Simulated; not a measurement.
Crystal: VH2.

```
V H
1.0
     0.00000    2.13550    2.13550
     2.13550    0.00000    2.13550
     2.13550    2.13550    0.00000
V H
1 2
Direct
  0.00000 0.00000 0.00000
  0.75000 0.75000 0.75000
  0.25000 0.25000 0.25000
```

* Program: an electronic-structure code
* Task: relaxation of cell and atoms
* Functional: LDA
* Potentials or basis: built-in PAW
* Cutoff: 420 eV (not typed: the program's choice for these potentials)
* k mesh: 11 × 11 × 11
* Occupations: tetrahedron
* Spin: collinear spin, ferromagnetic start
* Starting moments: [2.0, 0.0, 0.0] μB
* Hubbard terms: V d U = 4 eV

At the start: volume 6.49 Å³/atom.

How do energy, volume and symmetry change on relaxing?

It ends after 17 steps and the volume is 7.63 Å³/atom (+17.6 %); space group I4/mmm (No. 139, to 0.05 Å); moment 2.88 μB per cell.

Step by step:
| step | energy change (eV) | largest force (eV/Å) | volume (Å³) |
| --- | --- | --- | --- |
| 1 | 0.0000 | 0.0000 | 19.48 |
| 2 | -0.0151 | 0.0000 | 20.13 |
| 3 | -0.0210 | 0.0000 | 20.67 |
| 4 | -0.0226 | 0.0000 | 21.38 |
| 5 | -0.0225 | 0.0000 | 21.39 |
| 6 | -0.0220 | 0.0000 | 21.83 |
| 7 | -0.0219 | 0.0000 | 22.02 |
| 8 | -0.0216 | 0.0000 | 22.13 |
| 9 | -0.0280 | 0.0000 | 22.13 |
| 10 | -0.0278 | 0.0000 | 22.22 |
| 11 | -0.0279 | 0.0000 | 22.22 |
| 12 | -0.0552 | 0.0000 | 22.22 |
| 13 | -0.0594 | 0.0000 | 22.86 |
| 14 | -0.0595 | 0.0000 | 22.91 |
| 15 | -0.0596 | 0.0000 | 22.90 |
| 16 | -0.0606 | 0.0000 | 22.90 |
| 17 | -0.0606 | 0.0000 | 22.90 |

Final structure:
```yaml
crystal:
  lattice:
    - [0.00000, 2.26634, 2.26634]
    - [2.22934, 0.00000, 2.26634]
    - [2.22934, 2.26634, 0.00000]
  atoms:
    - { symbol: V, position: [0.00000, 0.00000, 0.00000] }
    - { symbol: H, position: [0.75000, 0.75000, 0.75000] }
    - { symbol: H, position: [0.25000, 0.25000, 0.25000] }
```

Caveat: the magnetic or orbital state may not be the lowest; the volume moved by over 15 %; the plane-wave basis is chosen anew once the cell has moved, so the energies of steps on either side of that aren't comparable; the volume moved by +18 % from the deposited cell, more than functionals usually miss; the PAW data sets come from PBE, with cores solved anew for the run's functional, which leaves a small shift of forces and pressure; the U is typed as a test and isn't derived for this compound; with tetrahedron occupations forces and stress needn't match the slope of the energy.

Run time: the LDA+U cell relaxation behind this (3 atoms in its input) took 1.8 min of wall time on 2 threads of Arm Neoverse V2, with a peak memory of 0.84 GiB. Launch command: `dft run input.yaml --threads 2 --pin off --max-ram 5632MiB --backend cpu --events-out ev --progress --plain --runs-dir out`. The host was shared, so the time is rough. The program was a development build.
